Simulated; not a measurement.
**Defect calculation, host GaN**

All numbers below come from DFT PBE, scalar-relativistic, plane waves, PAW. (420 eV cutoff, 2×2×2 k-mesh, shifted by half a step, Gaussian smearing of 0.01 eV, collinear spin in charge +1 alone)

Host crystal, relaxed:

```
Ga N
1.0
     0.00000    2.27424    2.27424
     2.27424    0.00000    2.27424
     2.27424    2.27424    0.00000
Ga N
1 1
Cartesian
  0.0000 0.0000 0.0000
  3.4114 3.4114 3.4114
```

Supercell of 32 atoms, rows in host cell vectors: 1 1 -3; 1 1 1; 1 -3 1. Atoms relax at the host's cell from a start displaced at random by 0.05 Å near the defect, so other minima may exist. The cell is small, so energies carry finite-size errors of tenths of an eV. The host's Kohn–Sham gap is 1.54 eV. Atoms are taken from and returned to the elements' standard states. Charged cells are corrected for image charges with the computed static dielectric tensor (mean 11.0) and aligned with the host's potential at far atoms (alignment terms reach 1.39 eV; the program doubts the alignment in some charges, where it is up to 1.39 eV). No band-filling term is added, and the Fermi level counts from the host's valence band top.

Spin-orbit coupling is left out, which matters for the bands and energies of heavy elements.

The defect is a foreign atom on a Ga site at (0.000, 0.000, 0.000) of the host cell.

```json
{"charge": "+2", "E_f at the valence band top (eV)": "3.07", "over the neutral state (eV)": "-1.64", "moment (μB)": "0.00", "largest move (Å)": "0.15", "atoms near the site": "4 N at 2.12 Å"}
{"charge": "+1", "E_f at the valence band top (eV)": "3.52", "over the neutral state (eV)": "-1.20", "moment (μB)": "1.00", "largest move (Å)": "0.24", "atoms near the site": "4 N at 2.21 Å"}
{"charge": "0", "E_f at the valence band top (eV)": "4.71", "over the neutral state (eV)": "0.00", "moment (μB)": "0.00", "largest move (Å)": "0.31", "atoms near the site": "4 N at 2.27 Å"}
```

Among the charges computed the stable one is +2 at the valence band top, changing to +1 at 0.44 eV, changing to 0 at 1.20 eV. Without the alignment that the program doubts, the level (+1/0) would lie at 1.89 eV, outside the gap, so these runs don't decide whether the defect changes charge there.

(1) Which element is it? Judge by the nearest distance in charge 0 and covalent radii.
A. Bi
B. As
C. Cl
D. Fe
E. Ge

Answers

(1) A. The nearest neighbour is N at 2.27 Å, and the summed covalent radii with N are 1.90 Å for As, 2.19 Å for Bi, 1.73 Å for Cl, 2.03 Å for Fe, 1.91 Å for Ge, so Bi fits best. Bonds can miss such sums by a tenth of an ångström or more.

This zinc-blende form isn't the usual stable structure of the compound.

Run times: 7 of the runs behind this (inputs of 2 to 32 atoms) took 4 s to 2.3 min of wall time each (median 28 s), on 1 to 4 threads of Arm Neoverse V2 (where recorded). Among them: PBE single point, 6 s on 4 threads; PBE relaxation (3 runs), 56 s to 2.3 min each on 4 threads. Launch command of the longest: `dft run input.yaml --threads 4 --pin off --max-ram 10240MiB --backend cpu --events-out ev --progress --plain --runs-dir out`. Each time covers all that its run computed. Some machines were shared, so the times are rough. The program was a development build.
